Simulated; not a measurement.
**Calculation log, TePdSe (P3m1) (phonons)**

Method: r²SCAN, PAW on the program's default frozen-core files (fitted under PBE), scalar-relativistic.

The cell comes from a PAW relaxation under the same functional.

The structure is one entry of a database and needn't be the stable phase.

Command line:

```sh
dft run input.yaml --threads 2 --pin off --max-ram 6144MiB --backend cpu --events-out ev --progress --plain --runs-dir out
```

Input file:

```yaml
crystal:
  lattice:
    - [3.92466475952, 0.0, 0.0]
    - [-1.96233237976, 3.39885938308, 0.0]
    - [0.0, 0.0, 5.06167615523]
  atoms:
    - { symbol: Te, position: [0.0, 0.0, 0.73180041393] }
    - { symbol: Pd, position: [0.333333333333, 0.666666666667, 0.009283319559] }
    - { symbol: Se, position: [0.666666666667, 0.333333333333, 0.25891626651] }
kpoints:
  mp_grid: { grid: [10, 10, 8] }
scf:
  occupations: { method: fermi_dirac, width: 0.08 }
hamiltonian:
  xc: r2scan
  pseudopotentials: { kind: paw }
phonons:
  qmesh: [2, 2, 2]
  qpath:
    path:
      - [0.0, 0.0, 0.0]
      - [0.5, 0.0, 0.0]
      - [0.3333333333, 0.3333333333, 0.0]
      - [0.0, 0.0, 0.0]
      - [0.0, 0.0, 0.5]
      - [0.5, 0.0, 0.5]
      - [0.3333333333, 0.3333333333, 0.5]
      - [0.0, 0.0, 0.5]
      - [0.5, 0.0, 0.5]
    npoints: 6
  temperatures: { t_min: 0, t_max: 1000, t_step: 100 }
```

The program printed:

```
Warning: phonons: the dynamical matrix that this run interpolates holds no multipole term above the dipole-dipole one, and a site of this crystal is no centre of inversion, so its interpolated transverse optical and acoustic branches and sound speeds can stay off near Gamma, and the density of states and the thermodynamics with them. What a run solves at a wave vector of phonons.qpoints, Gamma apart, where the deck ...
Warning: RAYON_NUM_THREADS=2 ignored (pool sized by the plan → 2); use --threads N
Engine: dft, aarch64-unknown-linux-gnu
Pseudopotentials: kind: paw
Pseudopotential: Te, paw, valence charge 16, recommended cutoff 500 eV (meta_gga), Te.paw
Pseudopotential: Pd, paw, valence charge 18, recommended cutoff 500 eV (meta_gga), Pd.paw
Pseudopotential: Se, paw, valence charge 16, recommended cutoff 500 eV (meta_gga), Se.paw
Functional definition: r2SCAN
  parameter k0 = 0.174
  parameter k1 = 0.065
  parameter a1 = 4.9479
  exchange = r2scan_x(k0 = k0, k1 = k1, a1 = a1)
  correlation = r2scan_c
Crystal: 12 atoms, lattice volume = 270.079 Å³
Basis set: ecut = 500 eV, 6879 PW (Γ), FFT grids on a1, a1+a2, a3, exchange–correlation on 180×300×450 points (216 copies of the dense FFT grid, shifted against one another)
Bands: 119, of which v1, the nominal top of the filled ones, is band 100 counted from 1 (99 counted from 0)
Symmetry: 8 space group operations
k-points: 66 of 200 (time reversal used)
Non-local potential: Te, projectors of the file, l = 0: 2, l = 1: 2, l = 2: 2, l = 3: 2
Non-local potential: Pd, projectors of the file, l = 0: 2, l = 1: 2, l = 2: 2, l = 3: 1
Non-local potential: Se, projectors of the file, l = 0: 2, l = 1: 2, l = 2: 3, l = 3: 1
PAW form: soft (Blöchl's): semilocal exchange-correlation on the pseudo side does not see the compensation charge
PAW frozen core: Te, regenerated for the run's functional (the file was generated under x = pbe(κ = 0.804, μ = 0.2195149727645171), c = pbe(β = 0.06672455060314922))
PAW frozen core: Pd, regenerated for the run's functional (the file was generated under x = pbe(κ = 0.804, μ = 0.2195149727645171), c = pbe(β = 0.06672455060314922))
PAW frozen core: Se, regenerated for the run's functional (the file was generated under x = pbe(κ = 0.804, μ = 0.2195149727645171), c = pbe(β = 0.06672455060314922))
PAW one-centre angular grid: Te, 590 points (default); XC on 160 Gauss nodes
PAW one-centre angular grid: Pd, 590 points (default); XC on 160 Gauss nodes
PAW one-centre angular grid: Se, 590 points (default); XC on 160 Gauss nodes
Initial density: handed on by an earlier stage of this run
Initial wavefunctions: those handed on with the density
Functional: x = r2scan, c = r2scan; τ floored in thin density (d = 2e-4 eV/Å³)
SCF iter   1: F=—  HF=-77838.729656 eV  |F-HF|=—  |Δ(HF+E_count)|=         —  Δρ=5.99e-8  dr2=9.67e-12  dr2_τ=7.66e-13  ethr=1.00e-12  ⟨swp⟩=3.0  Hψ=20407  notcnv=0
preconditioner: auto → LDOS  [metal: Δε(μ)=0.036 eV  Ē_g=9.517 eV  σ=0.080 eV  W_gap=0.11  n_scr=78 (ndim 8)  ℏωp=21.2 eV  f_vac=0.018  D(μ)=4.68/eV (n_scr^D=20)  β→1.0]
[... 116 lines left out ...]
SCF iter   6: F=—  HF=-77838.729641 eV  |F-HF|=—  |Δ(HF+E_count)|=  1.02e-10  Δρ=1.46e-7  dr2=5.21e-11  dr2_τ=6.62e-12  ethr=1.00e-12  ⟨swp⟩=2.0  Hψ=15830  notcnv=0  defer=104
SCF iter   7: F=-77838.729641 eV  HF=-77838.729641 eV  |F-HF|=4.37e-11  |Δ(HF+E_count)|=  5.82e-11  Δρ=4.79e-8  dr2=4.44e-12  dr2_τ=4.76e-13  ethr=1.00e-12  ⟨swp⟩=6.0  Hψ=51800  notcnv=0
SCF 14 converged in 7 iterations: F = -77838.729641 eV  dr2 = 4.44e-12
iter 1 solved again at ethr=1.00e-12 eV; its pass at ethr=3.10e-3 eV (dr2=2.59e-10 eV) is discarded
SCF iter   1: F=—  HF=-77838.729641 eV  |F-HF|=—  |Δ(HF+E_count)|=         —  Δρ=6.20e-7  dr2=3.59e-10  dr2_τ=8.22e-10  ethr=1.00e-12  ⟨swp⟩=3.0  Hψ=51561  notcnv=0  defer=9
SCF iter   2: F=—  HF=-77838.729641 eV  |F-HF|=—  |Δ(HF+E_count)|=  7.71e-10  Δρ=1.11e-7  dr2=3.58e-11  dr2_τ=2.82e-12  ethr=1.00e-12  ⟨swp⟩=2.0  Hψ=20283  notcnv=0  defer=9
SCF iter   3: F=—  HF=-77838.729641 eV  |F-HF|=—  |Δ(HF+E_count)|=  1.46e-11  Δρ=4.96e-8  dr2=8.76e-12  dr2_τ=6.49e-13  ethr=1.00e-12  ⟨swp⟩=6.0  Hψ=55769  notcnv=0
SCF iter   4: F=-77838.729641 eV  HF=-77838.729641 eV  |F-HF|=0.00e0  |Δ(HF+E_count)|=  2.91e-11  Δρ=1.04e-8  dr2=3.20e-13  dr2_τ=2.10e-14  ethr=1.00e-12  ⟨swp⟩=5.2  Hψ=47328  notcnv=0
SCF 15 converged in 4 iterations: F = -77838.729641 eV  dr2 = 3.20e-13
SCF converged after 2 iterations
Free energy (F): -77838.729656 eV
Harris-Foulkes:  -77838.729656 eV  (|F-HF|=0.00e0)
Internal energy: -77838.630855 eV  (E = F + TS)
E sigma→0 (E₀):  -77838.680255 eV
Entropy (-TS):   -0.098802 eV (-8.233 meV/atom)
Fermi energy:    12.141522 eV
--- Per-component energies (eV) ---
  E_band       = -3482.527368
  E_kinetic    = 3249.658955
  E_local      = -23568.714577  (includes V_loc(G=0)·N_el)
  E_nonlocal   = -2752.071218
  E_hartree    = 11700.832585
  E_xc         = -1493.875569
  E_vxc        = -1799.651408  (∫ρ·V_xc dr)
  E_paw        = -41534.673085  (= ΣΔE_a)
  E_vpaw       = -2130.374744  (= ΣTr[D̂ρ^β])
  E_aug_tail   = -0.000559  (compensation charges beyond the density's cutoff)
  E_vtau       = 116.961031  (kinetic-family band-sum trace: ∫τ·v_τ [+ j·A + Jᵃ·Aᵃ] dr)
  E_ewald      = -23432.059381
  E_core_change = -7.728005  (= ΣΔE_core)
  E_smearing   = -0.098802  (= −TS)
  E_closure    = -0.000000  (closes the sum)
  Σ components = -77838.729656   (vs F -77838.729656, Δ=0.00e0)
--- Forces (eV/Å), atoms counted from 1 ---
  atom   1  Te     0.00000000     0.00000001     0.00003145
  atom   2  Pd     0.00000000     0.00000014    -0.00000125
  atom   3  Se     0.00000000    -0.00000001    -0.00003236
  atom   4  Te     0.00000000     0.00000001     0.00003145
  atom   5  Pd     0.00000000     0.00000014    -0.00000125
  atom   6  Se     0.00000000    -0.00000001    -0.00003236
  atom   7  Te     0.00000000     0.00000001     0.00003145
  atom   8  Pd     0.00000000     0.00000014    -0.00000125
  atom   9  Se    -0.00000000    -0.00000001    -0.00003236
  atom  10  Te    -0.00000000     0.00000001     0.00003145
  atom  11  Pd     0.00000000     0.00000014    -0.00000125
  atom  12  Se     0.00000000    -0.00000001    -0.00003236
  max |Σ_I F_I| component: 8.66e-6 eV/Å
--- Phonons: 12 displaced members + reference (amplitude 0.0025 Å, Σ member SCF iterations 70) ---
  symmetry images taken by strict's conditions (phonons.symmetry_images: auto; settled by no image being taken that strict refuses)
  ASR residual: 3.737e-4 → 0.000e0 eV/Å²; symmetrization residual: 1.515e-4 eV/Å²
  largest component of a force at the reference: 3.2e-5 eV/Å
  ASR residual per site (eV/Å²): 2.85e-4 2.64e-4 3.74e-4
  Γ frequencies (cm⁻¹): 0.00 0.00 0.00 93.55 93.55 144.73 193.53 193.53 197.36
--- Phonons (by wavevector): 4 wavevectors in 1 supercell ---
  supercell 1 (4 cells, vectors [1, 0, 0], [0, 2, 0], [0, 0, 2] in multiples of the cell's): 12 displaced members by 0.0025 Å; free energy -77838.729656 eV; taken off its force constants: by the sum rule 3.7e-4, by the ...
  q = [0.0000, 0.0000, 0.0000] (star 1, supercell 1; hermiticity 3.11e-17, symmetrization 1.68e-5): -0.00 0.00 0.00 93.55 93.55 144.73 193.53 193.53 197.36
  q = [0.0000, 0.0000, -0.5000] (star 1, supercell 1; hermiticity 1.23e-16, symmetrization 1.18e-5): 34.30 34.30 61.31 122.82 122.82 146.35 195.50 198.36 198.36
  q = [0.0000, -0.5000, 0.0000] (star 3, supercell 1; hermiticity 1.14e-16, symmetrization 5.75e-34): 80.00 83.40 96.88 119.10 122.17 148.29 183.93 185.04 191.75
  q = [0.0000, -0.5000, -0.5000] (star 3, supercell 1; hermiticity 2.15e-16, symmetrization 4.60e-33): 67.91 72.17 83.93 100.53 134.17 151.42 178.55 186.81 192.59
  joined force constants: q→R imaginary residual 1.88e-17
  density of states and harmonic sums: on the 18×18×12 q-mesh, interpolated from the force constants of a 2×2×2 supercell (no non-analytic term)
  largest difference from the sums on the solved wave vectors: F 9.69e-2 eV, S 1.28e-4 and C_V 3.12e-5 eV/K
```

The calculation finished and met its thresholds.

### Zone-centre phonons

Harmonic phonons of a crystal by Kohn-Sham DFT at the given cell, standard atomic masses, acoustic sum rule imposed; negative wavenumbers are unstable modes; optical zone-centre levels upwards with Mulliken labels, activity, and the element with most of the kinetic energy.

```json
{
 "Point group": "3m"
}
```

```
number  phonon wavenumber (cm⁻¹)  label  infrared  raman  lead element
     1                      93.6      E       yes    yes            Se
     2                     144.7     A1       yes    yes            Se
     3                     193.5      E       yes    yes            Pd
     4                     197.4     A1       yes    yes            Pd
```

Phonons on the q mesh:

One row a degenerate set, branches counted upwards.

* Unstable phonons: no

| point | q a (r.l.u.) | q b (r.l.u.) | q c (r.l.u.) | branch | phonon wavenumber (cm⁻¹) | degeneracy |
| --- | --- | --- | --- | --- | --- | --- |
| Gamma | 0 | 0 | 0 | 4 | 93.6 | 2 |
| Gamma | 0 | 0 | 0 | 6 | 144.7 | 1 |
| Gamma | 0 | 0 | 0 | 7 | 193.5 | 2 |
| Gamma | 0 | 0 | 0 | 9 | 197.4 | 1 |
| M | 0.5 | 0 | 0 | 1 | 80 | 1 |
| M | 0.5 | 0 | 0 | 2 | 83.4 | 1 |
| M | 0.5 | 0 | 0 | 3 | 96.9 | 1 |
| M | 0.5 | 0 | 0 | 4 | 119.1 | 1 |
| M | 0.5 | 0 | 0 | 5 | 122.2 | 1 |
| M | 0.5 | 0 | 0 | 6 | 148.3 | 1 |
| M | 0.5 | 0 | 0 | 7 | 183.9 | 1 |
| M | 0.5 | 0 | 0 | 8 | 185 | 1 |
| M | 0.5 | 0 | 0 | 9 | 191.8 | 1 |
| A | 0 | 0 | 0.5 | 1 | 34.3 | 2 |
| A | 0 | 0 | 0.5 | 3 | 61.3 | 1 |
| A | 0 | 0 | 0.5 | 4 | 122.8 | 2 |
| A | 0 | 0 | 0.5 | 6 | 146.4 | 1 |
| A | 0 | 0 | 0.5 | 7 | 195.5 | 1 |
| A | 0 | 0 | 0.5 | 8 | 198.4 | 2 |
| L | 0.5 | 0 | 0.5 | 1 | 67.9 | 1 |
| L | 0.5 | 0 | 0.5 | 2 | 72.2 | 1 |
| L | 0.5 | 0 | 0.5 | 3 | 83.9 | 1 |
| L | 0.5 | 0 | 0.5 | 4 | 100.5 | 1 |
| L | 0.5 | 0 | 0.5 | 5 | 134.2 | 1 |
| L | 0.5 | 0 | 0.5 | 6 | 151.4 | 1 |
| L | 0.5 | 0 | 0.5 | 7 | 178.6 | 1 |
| L | 0.5 | 0 | 0.5 | 8 | 186.8 | 1 |
| L | 0.5 | 0 | 0.5 | 9 | 192.6 | 1 |

Known limits: frozen-core PAW files fitted under PBE, their cores solved anew for the functional of the run; responses of metals move with mesh and smearing; no dispersion correction, so the spacing and stiffness between layers or molecules are poor; activity by symmetry alone, a metal screens infrared modes.

Time and hardware: 43 min on 2 threads of Arm Neoverse V2, with other jobs on the host, peak memory 4.5 GiB.
